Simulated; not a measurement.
MgCr$_{2}$O$_{4}$: predicting SCF behaviour

The cell (14 atoms) is MgCr$_{2}$O$_{4}$ as a measured crystal structure (space group Fd-3m). Sizeable forces remain on the atoms, so the positions aren't those of the computed minimum. Source: COD entry 9006182; the sample's temperature and pressure aren't taken into account, and it need not be the stable phase.

```yaml
crystal:
  lattice:
    - [0.00000, 4.16695, 4.16695]
    - [4.16695, 0.00000, 4.16695]
    - [4.16695, 4.16695, 0.00000]
  atoms:
    - { symbol: Mg, position: [0.75000, 0.75000, 0.75000] }
    - { symbol: Mg, position: [0.50000, 0.50000, 0.50000] }
    - { symbol: Cr, position: [0.12500, 0.12500, 0.12500] }
    - { symbol: Cr, position: [0.62500, 0.12500, 0.12500] }
    - { symbol: Cr, position: [0.12500, 0.12500, 0.62500] }
    - { symbol: Cr, position: [0.12500, 0.62500, 0.12500] }
    - { symbol: O, position: [0.88570, 0.88570, 0.88570] }
    - { symbol: O, position: [0.90710, 0.36430, 0.36430] }
    - { symbol: O, position: [0.88570, 0.88570, 0.34290] }
    - { symbol: O, position: [0.36430, 0.90710, 0.36430] }
    - { symbol: O, position: [0.34290, 0.88570, 0.88570] }
    - { symbol: O, position: [0.36430, 0.36430, 0.36430] }
    - { symbol: O, position: [0.88570, 0.34290, 0.88570] }
    - { symbol: O, position: [0.36430, 0.36430, 0.90710] }
```

Site labels below count the atoms in this order, from 1.

Computed with DFT, PBE, PAW, plane waves, scalar-relativistic.

```json
{
 "Plane-wave cutoff": "420 eV",
 "k-point mesh": "3×3×3 (Γ-centred)",
 "Occupations": "Gaussian smearing, 0.03 eV",
 "Valence electrons": "124",
 "Spin": "off"
}
```

The starting density is a sum of atomic densities corrected by a trained network, so it is already close to self-consistency.

A semilocal functional without U tends to delocalise d and f electrons, and can give a metal where the real compound is an insulator. Spin is off, though the compound may be magnetic.

The search for lower states is off, and runs that name a mixer don't switch to direct minimisation.

(1) What happens with Fermi–Dirac smearing, width 0.05 eV (limit 100 iterations)?

(2) Change to negative β. Does it converge, and to what?

(3) What happens with 2 bands beyond the filled ones (limit 100 iterations)?

(4) Change to cold smearing, width 0.8 eV (limit 100 iterations). Does it converge, and to what?

(5) Change to Anderson, β 1.0, backtracking line search (limit 100 iterations). Does it converge, and to what?

(6) Rank these settings by the iterations they needed, fewest first.
A. 2 bands beyond the filled ones
B. Broyden, β 1.0, history 4, no preconditioner
C. linear mixing, β 0.2, no preconditioner

Results:

(1) Converged in 7 iterations: free energy shifted by -6.0 meV/atom, zero-width estimate shifted by -0.9 meV/atom, forces change by up to 0.062 eV/Å, pressure -4.4 GPa against -4.5.

(2) Input refused. invalid value for `scf.mixing.beta`: must be finite and in (0, 1]; got -0.3

(3) Converged in 9 iterations: the same free energy.

(4) Converged in 7 iterations: free energy shifted by -57.4 meV/atom, zero-width estimate shifted by -12.7 meV/atom, so these numbers say nothing of the material, forces change by up to 0.487 eV/Å, pressure -2.5 GPa against -4.5.

(5) Converged in 9 iterations: the same free energy.

(6) B (8), A (9), C (28).

Run times: 7 of the runs behind this (inputs of 14 atoms) took 1.9 to 3.5 s of wall time each (median 2.4 s), on 2 threads of Arm Neoverse V1. Launch command: `dft run input.yaml --threads 2 --pin off --max-ram 5120MiB --backend cpu --events-out ev --progress --plain --runs-dir out`. The hosts were shared, so the times are rough. The program was a development build.
